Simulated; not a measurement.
# What DFT gives for K₂NaAlF₆

```xyz
10
Lattice="0.0000 4.1104 4.1104 4.1104 0.0000 4.1104 4.1104 4.1104 0.0000" Properties=species:S:1:pos:R:3 pbc="T T T"
K     2.0552    2.0552    2.0552
K     6.1655    6.1655    6.1655
Na    4.1104    4.1104    4.1104
Al    0.0000    0.0000    0.0000
F     1.8291    4.1104    4.1104
F     4.1104    1.8291    4.1104
F     6.3916    4.1104    4.1104
F     4.1104    6.3916    4.1104
F     4.1104    4.1104    1.8291
F     4.1104    4.1104    6.3916
```

The numbers come from plane-wave PAW DFT: PBE, no spin polarisation, 420 eV, 6×6×6 Γ-centred k points, fermi-dirac occupations (width 0.1 eV). Nothing was relaxed.

- Formation energy: -3.18 eV an atom against the elements' usual phases (free molecules for gases, crystals otherwise, with no correction for O₂ or N₂), so it is bound against them; other compounds may still compete. Relaxing would lower it.
- Forces: The largest is on F6 (and as large on other atoms): 0.11 eV/Å, components (0.00, 0.11, 0.00). It makes 180° with the line to a nearest neighbour, Al4 at 1.83 Å, pointing away from it.
- Band edges: Within 0.7 eV of the edges, the states project mainly on F p (99 %) below the gap and on K s (52 %), Na s (19 %) and F s (18 %) above it.
- Stress: The pressure is 1.0 GPa (compression positive), so with the atoms held at these fractions the cell would first expand.
- Charges: Bader charges in e: K +0.89, Na +0.90, Al +2.60, F -0.88. In the mean Al gives up most and F takes most.
- Electronic structure: The gap is 6.95 eV, direct at the points sampled. A semilocal functional usually gives too small a gap.

Origin: a database entry at a rescaled volume.

Timing: the run behind this (10 atoms in its input) took 44 s of wall time on one thread (processor not recorded). The program was a development build.
